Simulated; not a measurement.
Geometry optimisation: input, command and trajectory.

```yaml
crystal:
  lattice:
    - [3.380496, 0.0, 0.0]
    - [0.0, 3.643134, 0.0]
    - [-0.998945, 0.0, 5.560175]
  atoms:
    - { symbol: Na, position: [0.916468, 0.0, 0.691016] }
    - { symbol: Na, position: [0.102188, 0.5, 0.26593] }
    - { symbol: H, position: [0.545479, 0.0, 0.111116] }
    - { symbol: H, position: [0.523113, 0.5, 0.621759] }
    - { symbol: O, position: [0.619424, 0.0, 0.285267] }
    - { symbol: O, position: [0.350634, 0.5, 0.742239] }
basis:
  ecutwfc: 420
kpoints:
  mp_grid: { grid: [6, 6, 4] }
hamiltonian:
  xc: pbe
  dispersion: d3bj
scf:
  occupations: { method: gaussian, width: 0.02 }
output:
  forces: true
  stress: true
  eigenvalues: true
relax:
  adjacent_minimum: "off"
  f_tol: 0.02
  max_steps: 70
  cell: { stress_tol: 0.1 }
```

```bash
dft run input.yaml --threads 2 --pin off --max-ram 5120MiB --backend cpu --events-out ev --progress --plain --runs-dir out
```

Theory: DFT PBE+D3(BJ), scalar-relativistic, plane waves, PAW.

Of 46 frames 10 are shown, positions in Å and forces in eV/Å; the SCF threshold varies from step to step. Steps run on the plane waves of an earlier cell, with a Pulay correction in the pressure. The basis is chosen afresh for the last frame, the zero of the energies, and at times for earlier ones too; energy and pressure can step there, also at an unchanged geometry. Here that happened at step 42 (2 meV/atom, -0.3 GPa); frames between the last choice of the basis and such a step carry an error that grows, as the cell changes, to that size. The mark taken_back stands on steps that the optimiser undid.

```xyz
6
Lattice="3.3805 0.0000 0.0000 0.0000 3.6431 0.0000 -0.9989 0.0000 5.5602" Properties=species:S:1:pos:R:3:forces:R:3 pbc="T T T" step=1 free_energy_over_end_meV_per_atom=76.82 pressure_GPa=-2.35
Na    2.4078    0.0000    3.8422   -0.0148    0.0000    0.0600
Na    0.0798    1.8216    1.4786   -0.0014    0.0000   -0.0965
H     1.7330    0.0000    0.6178    0.0223    0.0000   -0.0898
H     1.1473    1.8216    3.4571   -0.0731    0.0000    0.0528
O     1.8090    0.0000    1.5861    0.0145    0.0000    0.0740
O     0.4439    1.8216    4.1270    0.0524    0.0000   -0.0004
6
Lattice="3.3176 0.0000 0.2539 0.0000 3.4815 0.0000 -0.5628 0.0000 5.1324" Properties=species:S:1:pos:R:3:forces:R:3 pbc="T T T" step=6 free_energy_over_end_meV_per_atom=40.63 pressure_GPa=0.06
Na    2.5836    0.0000    3.8599   -0.0087    0.0000   -0.0232
Na    0.2764    1.7407    1.0764    0.0110    0.0000    0.0355
H     1.8018    0.0000    0.7058   -0.0136    0.0000    0.0147
H     1.1625    1.7407    3.2613   -0.0001    0.0000   -0.0045
O     1.9965    0.0000    1.6588    0.0114    0.0000   -0.0391
O     0.7929    1.7407    4.1605    0.0000    0.0000    0.0166
6
Lattice="3.3680 0.0000 0.3005 0.0000 3.5497 0.0000 -0.5010 0.0000 5.0714" Properties=species:S:1:pos:R:3:forces:R:3 pbc="T T T" step=11 free_energy_over_end_meV_per_atom=41.88 pressure_GPa=-1.51 taken_back
Na    2.5433    0.0000    3.9029    0.0110    0.0000   -0.0090
Na    0.4232    1.7749    1.1641   -0.0186    0.0000   -0.0118
H     1.8118    0.0000    0.7365    0.2562    0.0000    0.5871
H     1.2627    1.7749    3.2592   -0.5079    0.0000    0.6618
O     2.2585    0.0000    1.6131   -0.2840    0.0000   -0.5905
O     0.6362    1.7749    4.0235    0.5434    0.0000   -0.6375
6
Lattice="3.3490 0.0000 0.2958 0.0000 3.6175 0.0000 -0.5032 0.0000 4.9478" Properties=species:S:1:pos:R:3:forces:R:3 pbc="T T T" step=16 free_energy_over_end_meV_per_atom=37.29 pressure_GPa=-0.32
Na    2.5384    0.0000    3.8296    0.0010    0.0000    0.0109
Na    0.4002    1.8088    1.1491   -0.0014    0.0000    0.0138
H     1.7343    0.0000    0.7300    0.0789    0.0000    0.1910
H     1.3095    1.8088    3.2104   -0.1393    0.0000    0.1911
O     2.2758    0.0000    1.5387   -0.0848    0.0000   -0.2060
O     0.6134    1.8088    3.8913    0.1457    0.0000   -0.2009
6
Lattice="3.2150 0.0000 0.2702 0.0000 3.9992 0.0000 -0.5057 0.0000 4.7095" Properties=species:S:1:pos:R:3:forces:R:3 pbc="T T T" step=21 free_energy_over_end_meV_per_atom=51.85 pressure_GPa=4.83 taken_back
Na    2.5292    0.0000    3.5618   -0.0459    0.0000    0.0845
Na    0.2869    1.9996    1.0431    0.0437    0.0000    0.0651
H     1.4950    0.0000    0.8743   -2.6726    0.0000   -1.1905
H     1.3561    1.9996    3.3870    3.4024    0.0000   -0.4308
O     2.3337    0.0000    1.2469    2.6563    0.0000    1.1349
O     0.4543    1.9996    3.5101   -3.3839    0.0000    0.3369
6
Lattice="3.1388 0.0000 0.2272 0.0000 4.0368 0.0000 -0.5538 0.0000 4.6790" Properties=species:S:1:pos:R:3:forces:R:3 pbc="T T T" step=26 free_energy_over_end_meV_per_atom=20.21 pressure_GPa=-0.09
Na    2.3676    0.0000    3.4573    0.0128    0.0000   -0.0092
Na    0.3320    2.0184    1.0681    0.0002    0.0000   -0.0244
H     1.3732    0.0000    0.7817    0.0861    0.0000    0.0051
H     1.3490    2.0184    3.5557   -0.1455    0.0000    0.0695
O     2.2833    0.0000    1.1225   -0.0936    0.0000   -0.0116
O     0.3862    2.0184    3.4237    0.1401    0.0000   -0.0294
6
Lattice="3.3568 0.0000 0.0487 0.0000 3.6649 0.0000 -0.9118 0.0000 4.8440" Properties=species:S:1:pos:R:3:forces:R:3 pbc="T T T" step=31 free_energy_over_end_meV_per_atom=3.19 pressure_GPa=-0.13
Na    2.1816    0.0000    3.2601    0.0100    0.0000   -0.0155
Na    0.4170    1.8325    1.1883    0.0131    0.0000   -0.0248
H     1.5987    0.0000    0.2785    0.2208    0.0000    0.1965
H     1.0186    1.8325    4.1141    0.2034    0.0000    0.3292
O     2.3110    0.0000    0.9465   -0.2197    0.0000   -0.1614
O     0.2581    1.8325    3.5242   -0.2276    0.0000   -0.3238
6
Lattice="3.3577 0.0000 -0.0267 0.0000 3.5016 0.0000 -1.0361 0.0000 5.1025" Properties=species:S:1:pos:R:3:forces:R:3 pbc="T T T" step=36 free_energy_over_end_meV_per_atom=-1.75 pressure_GPa=0.08
Na    2.0813    0.0000    3.3021   -0.0067    0.0000   -0.0112
Na    0.4024    1.7508    1.2904    0.0045    0.0000    0.0106
H     1.6433    0.0000    0.1869   -0.0011    0.0000   -0.0333
H     0.8469    1.7508    4.4038   -0.0235    0.0000    0.0278
O     2.2028    0.0000    0.9791    0.0148    0.0000    0.0313
O     0.2733    1.7508    3.6213    0.0120    0.0000   -0.0253
6
Lattice="3.3704 0.0000 -0.0646 0.0000 3.4438 0.0000 -1.1022 0.0000 5.2623" Properties=species:S:1:pos:R:3:forces:R:3 pbc="T T T" step=41 free_energy_over_end_meV_per_atom=-1.79 pressure_GPa=0.02
Na    2.0615    0.0000    3.3392   -0.0010    0.0000   -0.0011
Na    0.3749    1.7219    1.3615    0.0009    0.0000    0.0009
H     1.6970    0.0000    0.1544   -0.0001    0.0000   -0.0003
H     0.7394    1.7219    4.5462    0.0000    0.0000    0.0002
O     2.1433    0.0000    1.0160   -0.0014    0.0000    0.0012
O     0.2931    1.7219    3.6846    0.0017    0.0000   -0.0009
6
Lattice="3.3684 0.0000 -0.0611 0.0000 3.4406 0.0000 -1.0959 0.0000 5.2061" Properties=species:S:1:pos:R:3:forces:R:3 pbc="T T T" step=46 free_energy_over_end_meV_per_atom=0.00 pressure_GPa=-0.01
Na    2.0600    0.0000    3.3142   -0.0017    0.0000    0.0011
Na    0.3802    1.7203    1.3390    0.0015    0.0000   -0.0010
H     1.6871    0.0000    0.1455   -0.0002    0.0000    0.0000
H     0.7530    1.7203    4.5078    0.0004    0.0000   -0.0002
O     2.1532    0.0000    0.9967   -0.0007    0.0000    0.0024
O     0.2870    1.7203    3.6566    0.0006    0.0000   -0.0024
```

It took 5.5 min on 2 threads of Intel(R) Xeon(R) Processor @ 2.50GHz (Skylake/Cascade Lake), with other jobs on the host, peak memory 0.42 GiB.